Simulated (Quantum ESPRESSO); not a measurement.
# ZnSe (Stilleite): modes at Γ and the response to a field

Aim: the zone-centre modes of ZnSe (Stilleite).

Program: Quantum ESPRESSO 7.5. Level of theory: DFT PBE, scalar-relativistic, plane waves, PseudoDojo norm-conserving pseudopotentials. Results are calculated unless marked as measured.

**Measured values to reproduce.**

For ZnSe, zincblende (pure ZnSe, earlier work), “Phonon-based partition of (ZnSe-like) semiconductor mixed crystals on approach to their pressure-induced structural transition” (2020, arxiv:2008.07187) quotes earlier work: Raman mode (TO) about 207 cm⁻¹ [Literature Raman frequency quoted as a normalising parameter in the cross-section model].

Most raw output is cut from this account.

## 1. The starting structure

Symmetry: F-43m, No. 216, cubic system. Conventional cell: a = 5.668 Å, b = 5.668 Å, c = 5.668 Å, α = 90.00°, β = 90.00°, γ = 90.00°. Nearest to Zn lie 4 Se at 2.45 Å. Nearest to Se lie 4 Zn at 2.45 Å. Farther neighbours and most contacts between anions are not listed.

## 2. A probe with smearing

A cheap run with smearing and empty bands tells whether the crystal has a gap, which decides between fixed occupations and smearing later on.

Input file probe.in:

```
&control
   calculation = 'scf'
   prefix = 'x'
   outdir = './tmp'
   pseudo_dir = './pseudo'
   tprnfor = .true.
   tstress = .true.
   verbosity = 'high'
/
&system
   ibrav = 0
   nat = 2
   ntyp = 2
   ecutwfc = 95.0
   occupations = 'smearing'
   smearing = 'gaussian'
   degauss = 0.01
/
&electrons
   conv_thr = 1.0d-07
   mixing_beta = 0.7
   electron_maxstep = 100
/
ATOMIC_SPECIES
 Zn     65.3800  Zn.upf
 Se     78.9710  Se.upf
CELL_PARAMETERS angstrom
    -2.833800000    0.000000000    2.833800000
     0.000000000    2.833800000    2.833800000
    -2.833800000    2.833800000    0.000000000
ATOMIC_POSITIONS crystal
 Zn     0.000000000   0.000000000   0.000000000
 Se     0.250000000   0.250000000   0.250000000
K_POINTS automatic
 6 6 6 0 0 0
```

On the command line:

```sh
$ OMP_NUM_THREADS=1 mpirun -n 4 pw.x -nk 4 -in probe.in > probe.out
```

Elapsed: 6.3 s, on 4 MPI ranks of Arm Neoverse V2, shared host; 25 s of CPU time.

This step gave:

| Quantity | Value |
| --- | --- |
| volume per atom | 22.76 Å³ |
| pressure | 2.032 GPa |
| gap on the k-mesh | 1.288 eV |

A gap of 1.3 eV opens on this mesh, so the crystal is taken as an insulator; the start stands at 2.0 GPa.

## 3. Relaxing the cell and atoms

The relaxation runs at a cutoff a fifth above that of the response, since stress converges more slowly with the basis than frequencies do. Forces and stress are brought to rest with tight thresholds.

Input file relax.in:

```
&control
   calculation = 'vc-relax'
   prefix = 'x'
   outdir = './tmp'
   pseudo_dir = './pseudo'
   tprnfor = .true.
   tstress = .true.
   forc_conv_thr = 2.0d-05
   etot_conv_thr = 1.0d-07
   nstep = 40
/
&system
   ibrav = 0
   nat = 2
   ntyp = 2
   ecutwfc = 114
   occupations = 'fixed'
   nbnd = 20
/
&electrons
   conv_thr = 1.0d-11
   mixing_beta = 0.7
   electron_maxstep = 100
/
&ions
/
&cell
   press_conv_thr = 0.2
/
ATOMIC_SPECIES
 Zn     65.3800  Zn.upf
 Se     78.9710  Se.upf
CELL_PARAMETERS angstrom
    -2.833800000    0.000000000    2.833800000
     0.000000000    2.833800000    2.833800000
    -2.833800000    2.833800000    0.000000000
ATOMIC_POSITIONS crystal
 Zn     0.000000000   0.000000000   0.000000000
 Se     0.250000000   0.250000000   0.250000000
K_POINTS automatic
 8 8 8 0 0 0
```

On the command line:

```sh
$ OMP_NUM_THREADS=1 mpirun -n 4 pw.x -nk 4 -in relax.in > relax.out
```

Wall time 1.9 min (4 MPI ranks).

Relaxation path:

```
step  energy less that of the first step (eV)  largest force (eV/Å)  pressure (GPa)  volume (Å³)
   1                                   0.0000                0.0000            2.02        45.51
   2                                  -0.0049                0.0000            1.34        45.98
   3                                  -0.0081                0.0000            0.64        46.51
   4                                  -0.0091                0.0000            0.03        46.99
   5                                  -0.0091                0.0000            0.00        47.01
   6                                  -0.0091                0.0000            0.00        47.01
   7                                  -0.0092                0.0000            0.00        47.01
```

```
conventional cell, symmetrised  before  after  change
                         a (Å)   5.668  5.729  +1.1 %
                         b (Å)   5.668  5.729  +1.1 %
                         c (Å)   5.668  5.729  +1.1 %
              volume (Å³/atom)   22.76  23.50  +3.3 %
```

The relaxed structure:

```
Zn Se
1.0
    -2.86450    0.00000    2.86450
     0.00000    2.86450    2.86450
    -2.86450    2.86450    0.00000
Zn Se
1 1
Direct
  0.00000 0.00000 0.00000
  0.25000 0.25000 0.25000
```

The last row of the table of steps is pw.x's closing run on a basis chosen anew for the final cell, so its energy can jump.

Numbers from this step:

- volume per atom: 23.50 Å³
- pressure: 0.001 GPa
- gap on the k-mesh: 1.162 eV

The volume changes by +3.3 % from the cell with which this run began.

## 4. Self-consistent run for the response

Perturbation theory inherits every error of the wavefunctions, so the threshold is set near the limit of the arithmetic. With a gap, occupations are fixed, which also allows the response to an electric field.

Input file scf.in:

```
&control
   calculation = 'scf'
   prefix = 'x'
   outdir = './tmp'
   pseudo_dir = './pseudo'
   tprnfor = .true.
   tstress = .true.
/
&system
   ibrav = 0
   nat = 2
   ntyp = 2
   ecutwfc = 95.0
   occupations = 'fixed'
   nbnd = 20
/
&electrons
   conv_thr = 1.0d-12
   mixing_beta = 0.7
   electron_maxstep = 100
/
ATOMIC_SPECIES
 Zn     65.3800  Zn.upf
 Se     78.9710  Se.upf
CELL_PARAMETERS angstrom
    -2.864503530    0.000000000    2.864503530
     0.000000000    2.864503530    2.864503530
    -2.864503530    2.864503530    0.000000000
ATOMIC_POSITIONS crystal
 Zn     0.000000000   0.000000000   0.000000000
 Se     0.250000000   0.250000000   0.250000000
K_POINTS automatic
 8 8 8 0 0 0
```

On the command line:

```sh
$ OMP_NUM_THREADS=1 mpirun -n 4 pw.x -nk 4 -in scf.in > scf.out
```

Elapsed: 14 s, on 4 MPI ranks.

The cell stands at 0.001 GPa, close enough for phonons.

## 5. Linear response at Γ

At q = 0 one unit cell holds all displacements; symmetry groups them into irreducible representations that are solved one by one. The response to a field gives ε∞ and the Born charges, which polar modes need.

Input file ph.in:

```
phonons
&inputph
   prefix = 'x'
   outdir = './tmp'
   fildyn = 'g.dyn'
   tr2_ph = 1.0d-18
   epsil = .true.
/
0.000000000000 0.000000000000 0.000000000000
```

On the command line:

```sh
$ OMP_NUM_THREADS=1 mpirun -n 4 ph.x -nk 4 -in ph.in > ph.out
```

The job ended after 7.6 min (4 MPI ranks).

This step gave:

```
miss of the charge sum rule                                       : 0.04210 e
largest acoustic frequency at the zone centre before the sum rule : -2.85 cm⁻¹
highest optical zone-centre mode (no LO-TO term)                  : 195.7 cm⁻¹
lowest optical zone-centre mode                                   : 195.7 cm⁻¹
mean high-frequency dielectric constant                           : 8.188
largest Born charge in size (third of the trace)                  : 2.154 e
```

Born charge (rows field, columns displacement), before the sum rule (e), principal values of the symmetric part by kind of site:

```
atom  atoms with these values    low  middle   high   mean
 Zn1                        1   2.11    2.11   2.11   2.11
 Se2                        1  -2.15   -2.15  -2.15  -2.15
```

In full for Zn1:

```
2.11 0.00 0.00
0.00 2.11 0.00
0.00 0.00 2.11
```

High-frequency dielectric tensor:

```
8.19 0.00 0.00
0.00 8.19 0.00
0.00 0.00 8.19
```

The acoustic modes at Γ come out as far as 2.9 cm⁻¹ from zero, where they should vanish, a small numerical error; the Born charges miss their sum rule by 0.042 e, which is fair.

## 6. Modes with the sum rule

A rigid shift of the crystal must cost nothing, but grids and finite bases break this; the acoustic sum rule is imposed before the matrix is diagonalised again. With Born charges the intensities follow, and the static dielectric tensor.

Input file dynmat.in:

```
&input
   fildyn = 'g.dyn'
   asr = 'simple'
   fileig = 'dynmat.eig'
   lperm = .true.
/
```

On the command line:

```sh
$ dynmat.x -in dynmat.in > dynmat.out
```

It took 0.47 s on 1 thread.

Numbers from this step:

| Quantity | Value |
| --- | --- |
| highest optical zone-centre mode (no LO-TO term) | 195.8 cm⁻¹ |
| lowest optical zone-centre mode | 195.8 cm⁻¹ |
| mean static dielectric constant | 11.66 |

Unit eigenvectors of the mass-weighted matrix after the sum rule; no LO-TO term. The modes at Γ (shares of kinetic energy by element, %):

```
mode  frequency (cm⁻¹)  symmetry  Zn %  Se %
   1               0.0  acoustic    45    55
   2               0.0  acoustic    45    55
   3               0.0  acoustic    45    55
   4             195.8        T2    55    45
   5             195.8        T2    55    45
   6             195.8        T2    55    45
```

Displacements in mode 5 (195.8 cm⁻¹), the largest set to 1:
```
Zn1  0.00  0.00  1.00
Se2  0.00  0.00 -0.83
```

Degenerate modes summed, no LO-TO term. Infrared lines, with heights relative to the strongest:

```
position (cm⁻¹)  lines merged  label  IR intensity, relative
            196             3     T2                     100
```

Static dielectric tensor (ions relaxed, fixed cell):

```
11.66  0.00  0.00
 0.00 11.66  0.00
 0.00  0.00 11.66
```

The rule moves no optical mode by more than 0.1 cm⁻¹.

## 7. Check by a frozen phonon

The atoms are moved along one mode, by 0.015 Å at most in any Cartesian component, and the restoring forces give its frequency without the response code: a check of the response kernel of this functional.

Input file frozen.in:

```
&control
   calculation = 'scf'
   prefix = 'x'
   outdir = './tmp'
   pseudo_dir = './pseudo'
   tprnfor = .true.
/
&system
   ibrav = 0
   nat = 2
   ntyp = 2
   ecutwfc = 95.0
   occupations = 'fixed'
   nbnd = 20
/
&electrons
   conv_thr = 1.0d-11
   mixing_beta = 0.7
   electron_maxstep = 100
/
ATOMIC_SPECIES
 Zn     65.3800  Zn.upf
 Se     78.9710  Se.upf
CELL_PARAMETERS angstrom
    -2.864503530    0.000000000    2.864503530
     0.000000000    2.864503530    2.864503530
    -2.864503530    2.864503530    0.000000000
ATOMIC_POSITIONS crystal
 Zn    -0.002618255   0.002618255   0.002618255
 Se     0.252167797   0.247832203   0.247832203
K_POINTS automatic
 8 8 8 0 0 0
```

On the command line:

```sh
$ OMP_NUM_THREADS=1 mpirun -n 4 pw.x -nk 4 -in frozen.in > frozen.out
```

It took 40 s on 4 MPI ranks; 2.7 min of CPU time.

Numbers from this step:

* gap on the k-mesh: 1.132 eV
* frequency from the forces: 195.7 cm⁻¹
* frequency from linear response: 195.8 cm⁻¹

The forces give 195.7 cm⁻¹ against 195.8 cm⁻¹ from linear response after the sum rule.

## 8. The LO-TO splitting (1 0 0)

A longitudinal polar mode sets up a macroscopic field that stiffens it; the term hangs on the direction from which q goes to zero.

Input file dynmat.in:

```
&input
   fildyn = 'g.dyn'
   asr = 'simple'
   fileig = 'dynmat.eig'
   q(1) = 1.0
   q(2) = 0.0
   q(3) = 0.0
/
```

On the command line:

```sh
$ dynmat.x -in dynmat.in > dynmat.out
```

The job ended after 0.47 s (1 thread).

This step gave:

```yaml
highest_mode_moved_by_the_lo_to_term: 233.6 cm⁻¹
```

Zone-centre frequencies as printed; negative means imaginary. Modes:

```
mode  frequency (cm⁻¹)
   1                 0
   2                 0
   3                 0
   4             195.8
   5             195.8
   6             233.6
```

The field moves one mode, from 196 to 234 cm⁻¹; the others stay.

## 9. Self-consistent run for the response, volume × 0.94

Bonds stiffen under compression, so frequencies follow the volume; the atoms are not relaxed anew.

scf.in: that of step 4 with these lines changed.

```diff
@@ -25,5 +25,5 @@
 CELL_PARAMETERS angstrom
-    -2.864503530    0.000000000    2.864503530
-     0.000000000    2.864503530    2.864503530
-    -2.864503530    2.864503530    0.000000000
+    -2.806027866    0.000000000    2.806027866
+     0.000000000    2.806027866    2.806027866
+    -2.806027866    2.806027866    0.000000000
 ATOMIC_POSITIONS crystal
```

On the command line:

```sh
$ OMP_NUM_THREADS=1 mpirun -n 4 pw.x -nk 4 -in scf.in > scf.out
```

Elapsed: 13 s, on 4 MPI ranks.

This step gave:

```
volume per atom   : 22.09 Å³
pressure          : 4.149 GPa
gap on the k-mesh : 1.409 eV
```

## 10. Zone-centre response, volume × 0.94

It starts from a fresh copy of the ground state of step 9.

ph.in: that of step 5 with these lines changed.

```diff
@@ -4,3 +4,3 @@
    outdir = './tmp'
-   fildyn = 'g.dyn'
+   fildyn = 's.dyn'
    tr2_ph = 1.0d-18
```

On the command line:

```sh
$ OMP_NUM_THREADS=1 mpirun -n 4 ph.x -nk 4 -in ph.in > ph.out
```

It took 7.7 min on 4 MPI ranks.

Numbers from this step:

```yaml
miss_of_the_charge_sum_rule: 0.03920 e
largest_acoustic_frequency_at_the_zone_centre_before_the_sum_rule: -2.23 cm⁻¹
highest_optical_zone_centre_mode_no_lo_to_term: 218.3 cm⁻¹
lowest_optical_zone_centre_mode: 218.3 cm⁻¹
mean_high_frequency_dielectric_constant: 7.715
largest_born_charge_in_size_third_of_the_trace: 2.048 e
```

Born charge (rows field, columns displacement), before the sum rule (e), principal values of the symmetric part by kind of site:

```
atom  atoms with these values    low  middle   high   mean
 Zn1                        1   2.01    2.01   2.01   2.01
 Se2                        1  -2.05   -2.05  -2.05  -2.05
```

In full for Se2:

```
-2.05  0.00  0.00
 0.00 -2.05  0.00
 0.00  0.00 -2.05
```

High-frequency dielectric tensor:

```
7.72 0.00 0.00
0.00 7.72 0.00
0.00 0.00 7.72
```

The highest optical mode without the LO-TO term lies at 218.3 cm⁻¹.

## 11. Self-consistent run for the response, volume × 0.97

scf.in: that of step 9 with these lines changed.

```diff
@@ -25,5 +25,5 @@
 CELL_PARAMETERS angstrom
-    -2.806027866    0.000000000    2.806027866
-     0.000000000    2.806027866    2.806027866
-    -2.806027866    2.806027866    0.000000000
+    -2.835567173    0.000000000    2.835567173
+     0.000000000    2.835567173    2.835567173
+    -2.835567173    2.835567173    0.000000000
 ATOMIC_POSITIONS crystal
```

On the command line:

```sh
$ OMP_NUM_THREADS=1 mpirun -n 4 pw.x -nk 4 -in scf.in > scf.out
```

The job ended after 13 s (4 MPI ranks; 54 s of CPU time).

Read from the output:

| Property | Result |
| --- | --- |
| volume per atom | 22.80 Å³ |
| pressure | 1.895 GPa |
| gap on the k-mesh | 1.282 eV |

## 12. Linear response at Γ, volume × 0.97

It starts from a fresh copy of the ground state of step 11.

ph.in is that of step 10.

On the command line:

```sh
$ OMP_NUM_THREADS=1 mpirun -n 4 ph.x -nk 4 -in ph.in > ph.out
```

Wall time 7.6 min (4 MPI ranks).

This step gave:

* miss of the charge sum rule: 0.04041 e
* largest acoustic frequency at the zone centre before the sum rule: -4.02 cm⁻¹
* highest optical zone-centre mode (no LO-TO term): 206.7 cm⁻¹
* lowest optical zone-centre mode: 206.7 cm⁻¹
* mean high-frequency dielectric constant: 7.919
* largest Born charge in size (third of the trace): 2.101 e

Born charge (rows field, columns displacement), before the sum rule (e), principal values of the symmetric part by kind of site:

```
atom  atoms with these values    low  middle   high   mean
 Zn1                        1   2.06    2.06   2.06   2.06
 Se2                        1  -2.10   -2.10  -2.10  -2.10
```

In full for Se2:

```
-2.10  0.00  0.00
 0.00 -2.10  0.00
 0.00  0.00 -2.10
```

The highest optical mode without the LO-TO term lies at 206.7 cm⁻¹, -11.6 from the run before.

(Part 1 of 2 ends here.)

[Host names and launcher messages were left out of these logs when they were recorded.]

[Logs are printed without paths, hosts, clocks, repeated set-up lines and the standing remarks that a program may print on its own settings, such as how far it seeks lower states.]

[Hosts, paths, dates, database ids (printed as entryN), source tags and the programs' standing remarks are cut or masked in the printed files.]
